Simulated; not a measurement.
The calculation used DFT PBE, scalar-relativistic, plane waves, PAW. Cutoff 420 eV, Γ-centred meshes of about 0.25 Å⁻¹ or finer for metals and 0.3 Å⁻¹ for insulators (2π included), Gaussian smearing. Collinear spin where magnetic atoms keep a moment.

These are static total energies at zero pressure.

Two forms of KCoF₃ were relaxed alike.

1. (ferromagnetic moments up to 2.4 μB)

```xyz
5
Lattice="3.1885 0.0000 0.0000 0.0000 3.8290 3.6086 0.0000 -3.8290 3.6086" Properties=species:S:1:pos:R:3 pbc="T T T"
K     1.5942    0.0000    3.7477
Co    0.0000    0.0000    0.3080
F     0.0000    0.0000    5.6376
F     1.5942   -2.5882    4.3773
F     1.5942    2.5882    4.3773
```

2. (ferromagnetic moments up to 2.6 μB)

```xyz
5
Lattice="4.1098 0.0000 0.0000 0.0000 4.1098 0.0000 0.0000 0.0000 4.1098" Properties=species:S:1:pos:R:3 pbc="T T T"
K     2.0549    2.0549    2.0549
Co    0.0000    0.0000    0.0000
F     2.0549    0.0000    0.0000
F     0.0000    0.0000    2.0549
F     0.0000    2.0549    0.0000
```

Problem. Which would you expect to be lower, and how large is the difference?

Solution. Cell 2 is lower, by 181 meV/atom. Cell 1 has space group Amm2 (No. 38), 17.6 Å³/atom and a gap of 0.71 eV on its mesh; cell 2 has the cubic perovskite type, space group Pm-3m (No. 221), 13.9 Å³/atom and no gap. Counting F atoms around Co and K (those within 1.25 times the shortest such distance or 1.15 times the sum of covalent radii; a plus sign parts nearer from farther groups), cell 1 has K 4, Co 1+4 and cell 2 has K 12, Co 6. The denser one is the lower, and pressure would at first widen the difference. In cell 1, K is surrounded by 2 F at 2.47 Å and 2 F at 2.66 Å; Co is surrounded by 1 F at 1.89 Å and 4 F at 2.07 Å; F on a site of symmetry mm2 is surrounded by 1 Co at 1.89 Å and 2 K at 2.47 Å; 1 more site not described. In cell 2, K has 12 F at 2.91 Å and 8 Co at 3.56 Å; Co is surrounded by 6 F at 2.05 Å and 8 K at 3.56 Å; F has 2 Co at 2.05 Å, 4 K at 2.91 Å and 8 F at 2.91 Å. Both come from trial cells of a structure search. Cell 2 has the structure into which a cell as deposited in COD relaxes.

Kohn–Sham gaps at this level usually fall short of measured ones. No Hubbard U is applied to the open shell of Co. The magnetic state reached may not be the lowest. In such compounds a missing gap is often an artefact of a semilocal functional without U, since the open shell pins the Fermi level. Cells relaxed within their symmetry can be saddle points. Some candidate types were left out of the draw beforehand, so a known form may be missing.

Cost: 4 of the runs behind this (PBE cell relaxation; inputs of 5 atoms) needed 23 s to 4.4 min of wall time each, on one thread of Arm Neoverse V2. Launch command: `dft run input.yaml --threads 1 --pin off --max-ram 2560MiB --backend cpu --events-out ev --progress --plain --runs-dir out`. The hosts were shared with other jobs. The program was a development build.
